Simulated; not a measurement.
## Bands of MgAu

```
Mg Au
1.0
     3.25900    0.00000    0.00000
     0.00000    3.25900    0.00000
     0.00000    0.00000    3.25900
Mg Au
1 1
Direct
  0.50000 0.50000 0.50000
  0.00000 0.00000 0.00000
```

Atom numbers follow the list: Mg1, Au2.

The cell is COD entry 9008804, as deposited and not checked against the literature; nothing was relaxed.

Spin–orbit coupling is left out, though it moves levels of the heavy atoms by tenths of an eV or more.

Computed with DFT, PBE, all-electron LAPW, scalar-relativistic.

The runs use a Γ-centred 13×13×13 k mesh, Fermi–Dirac smearing of 0.05 eV, basis error target 0.25 meV/atom, no spin polarisation.

Points in fractions of the reciprocal vectors of this cell: Γ (0, 0, 0), X (0, 0.5, 0), M (0.5, 0.5, 0), R (0.5, 0.5, 0.5). The path joins them by straight lines in the order Γ–X–M–Γ–R–X–R–M; legs that retrace an earlier one aren't tabulated. Energies are in eV from the Fermi level.

(1) Metal or insulator at this level of theory?

(2) Tabulate bands 23 to 29, counted from the lowest band of the run, along the path.

## Answers

(1) No gap opens: metallic or semimetallic.

(2) 
```csv
k (1/Å),point,band 23,band 24,band 25,band 26,band 27,band 28,band 29
0.00,Γ,-5.82,-4.04,-4.04,-4.04,5.42,5.42,5.42
0.14,,-5.78,-4.08,-4.08,-4.04,4.69,5.54,5.54
0.28,,-5.66,-4.19,-4.19,-4.03,3.27,5.86,5.86
0.41,,-5.48,-4.34,-4.34,-4.01,1.77,6.36,6.36
0.55,,-5.23,-4.49,-4.49,-3.99,0.33,6.99,6.99
0.69,,-4.92,-4.62,-4.62,-3.97,-0.98,7.67,7.67
0.83,,-4.71,-4.71,-4.53,-3.96,-2.05,7.54,8.29
0.96,X,-4.74,-4.74,-4.28,-3.95,-2.55,7.47,8.57
1.10,,-5.02,-4.74,-3.99,-3.96,-2.54,7.36,7.80
1.24,,-5.37,-4.72,-4.09,-3.46,-2.52,6.33,6.98
1.38,,-5.13,-4.70,-4.24,-2.92,-2.48,4.74,6.30
1.51,,-4.68,-4.68,-4.39,-2.41,-2.37,3.17,5.50
1.65,,-4.66,-4.52,-4.07,-2.26,-1.86,1.67,4.74
1.79,,-4.64,-4.60,-3.51,-1.87,-1.47,0.31,4.19
1.93,M,-4.63,-4.63,-3.31,-1.33,-1.33,-0.57,3.98
2.12,,-4.61,-4.61,-3.63,-2.59,-0.90,0.54,4.42
2.32,,-4.55,-4.53,-4.22,-3.92,0.02,1.47,5.74
2.51,,-4.77,-4.64,-4.45,-4.41,1.12,2.10,7.42
2.71,,-5.22,-4.65,-4.32,-4.28,2.33,2.78,7.35
2.90,,-5.55,-4.35,-4.19,-4.16,3.59,3.69,6.31
3.10,,-5.75,-4.12,-4.08,-4.07,4.78,4.79,5.65
3.29,Γ,-5.82,-4.04,-4.04,-4.04,5.42,5.42,5.42
3.53,,-5.74,-4.13,-4.11,-4.11,4.88,4.90,4.90
3.77,,-5.51,-4.35,-4.32,-4.32,3.99,3.99,4.07
4.01,,-5.17,-4.62,-4.62,-4.56,3.23,3.23,3.61
4.25,,-5.20,-4.49,-4.49,-4.17,2.72,2.72,3.50
4.48,,-5.55,-3.96,-3.96,-2.52,2.36,2.36,3.63
4.72,,-5.82,-3.48,-3.48,-0.20,2.10,2.10,3.75
4.96,R,-5.91,-3.27,-3.27,1.99,1.99,1.99,2.59
5.16,,-5.82,-3.47,-3.35,0.41,1.52,2.35,3.87
5.35,,-5.58,-3.93,-3.66,-1.09,0.47,3.29,4.56
5.55,,-5.30,-4.45,-4.27,-1.97,-0.71,4.54,5.00
5.74,,-5.23,-4.91,-4.51,-2.33,-1.84,5.60,5.92
5.93,,-5.25,-4.99,-4.25,-2.86,-2.48,6.52,6.94
6.13,,-5.13,-4.81,-4.03,-3.73,-2.53,7.30,7.73
6.32,X,-4.74,-4.74,-4.28,-3.95,-2.55,7.47,8.57
7.69,R,-5.91,-3.27,-3.27,1.99,1.99,1.99,2.59
7.83,,-5.87,-3.41,-3.27,1.16,1.75,1.75,3.73
7.96,,-5.73,-3.80,-3.28,0.43,1.20,1.20,4.50
8.10,,-5.52,-4.32,-3.29,-0.03,0.52,0.52,4.31
8.24,,-5.26,-4.86,-3.30,-0.30,-0.15,-0.15,4.16
8.38,,-4.97,-4.97,-3.31,-0.74,-0.74,-0.46,4.06
8.51,,-4.73,-4.73,-3.31,-1.17,-1.17,-0.55,4.00
8.65,M,-4.63,-4.63,-3.31,-1.33,-1.33,-0.57,3.98
```

The run behind this (2 atoms in its input) took 53 s (wall time) on one thread (processor not recorded). The command was `dft run input.yaml --threads 1 --pin off --max-ram 2048MiB --backend cpu --events-out ev --progress --plain --runs-dir out`. The program was a development build.
